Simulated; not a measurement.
**Bands of ScB₂**

```yaml
crystal:
  lattice:
    - [3.15000, 0.00000, 0.00000]
    - [-1.57500, 2.72798, 0.00000]
    - [0.00000, 0.00000, 3.52000]
  atoms:
    - { symbol: Sc, position: [0.00000, 0.00000, 0.00000] }
    - { symbol: B, position: [0.33333, 0.66667, 0.50000] }
    - { symbol: B, position: [0.66667, 0.33333, 0.50000] }
```

Atoms are numbered in the order listed.

Conventional cell: a = 3.150 Å, b = 3.150 Å, c = 3.520 Å, α = 90.00°, β = 90.00°, γ = 120.00°. Around Sc (atom 1) lie 12 B at 2.53 Å. B (atom 2) has 3 B at 1.82 Å as nearest neighbours.

The cell is COD entry 1510831, as deposited and not checked against the literature; nothing was relaxed.

Spin polarisation is left out, and whether a magnetic state lies lower isn't shown here.

These are results of DFT, PBE, all-electron LAPW, scalar-relativistic, not measurements.

The runs use a Γ-centred 12×12×9 k mesh, Fermi–Dirac smearing of 0.03 eV, basis error target 1 meV/atom, no spin polarisation.

Points in fractions of the reciprocal vectors of this cell: Γ (0, 0, 0), M (0.5, 0, 0), K (0.333, 0.333, 0), A (0, 0, 0.5), L (0.5, 0, 0.5), H (0.333, 0.333, 0.5). The path joins them by straight lines in the order Γ–M–K–Γ–A–L–H–A–L; legs that retrace an earlier one aren't tabulated. Energies are in eV from the Fermi level.

(1) Is there a gap?

(2) List the levels between -20 and 2 eV at the symmetry points.

Answers

(1) none: with an odd electron count and no spin polarisation the bands can't all be full, a metal in this set-up (spin order or a larger cell could open a gap).

(2) 
Γ: -11.60, -1.59, -0.90 (×2), -0.41
M: -7.71, -7.55, -1.92, -1.90, -0.42
K: -6.79 (×2), -5.49, -0.52 (×2)
A: -10.09, -5.82, 0.44 (×2), 1.99 (×2)
L: -8.24, -6.14, -2.91, -2.11, -1.66
H: -7.07 (×2), -4.20, -1.54 (×2)

Cost: the run behind this (3 atoms in its input) took 17 s of wall time on one thread (processor not recorded). The program was a development build.
